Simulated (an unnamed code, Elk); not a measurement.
## CdAu (Pm-3m): two all-electron programs compared

```
CELL_PARAMETERS angstrom
3.32000 0.00000 0.00000
0.00000 3.32000 0.00000
0.00000 0.00000 3.32000
ATOMIC_POSITIONS crystal
Cd 0.50000 0.50000 0.50000
Au 0.00000 0.00000 0.00000
```

Cell and positions are as listed in the database, not relaxed. Both programs use LDA, scalar-relativistic bands, a 8×8×8 mesh for the density and a 16×16×16 mesh for the levels. Elk 11.2.3 with local patches: APW+lo, RKmax 7.5, extra and conduction local orbitals on the fine mesh. The unnamed code: LAPW with a basis error target of 1 meV/atom.

Task: How do the interband spectra along x compare, as means of ε₂ over windows of 3 eV (independent particles; Gaussian lines of σ = 0.15 eV in the unnamed code, Lorentzian lines of half width 0.19 eV in Elk)?

Result: 

```csv
window (eV),Elk,unnamed code,unnamed code/Elk
3 to 6,3.51,3.29,0.94
6 to 9,3.03,3.05,1.01
9 to 12,2.06,2.06,1.00
12 to 15,1.68,1.67,1.00
15 to 18,1.69,1.73,1.02
```

Lorentzian tails move some weight between windows, most of all next to a gap or a strong peak.

Task: And the Drude plasma energy along x?

Result: Elk's sum at the mesh points (smearing 0.19 eV) gives 8.82 eV, the unnamed code's at the mesh points (smearing 0.027 eV) 11.07 eV, and a sum over the unnamed code's slopes with each state quadratic over its cell 9.09 eV. Sums at mesh points hang on mesh and smearing, so their spread is mostly sampling and not basis.

Caveats: no spin-orbit coupling on heavy atoms; filled d bands lie too high at this level, so their transitions start too early; these sums move with the mesh, by several per cent and more for small sheets.

Wall time with 2 atoms in the input: LDA band structure in the unnamed code, 2.8 min on one thread of Arm Neoverse V1. The times give a sense of scale. The hosts were shared, so the times are rough. The unnamed code was a development build.
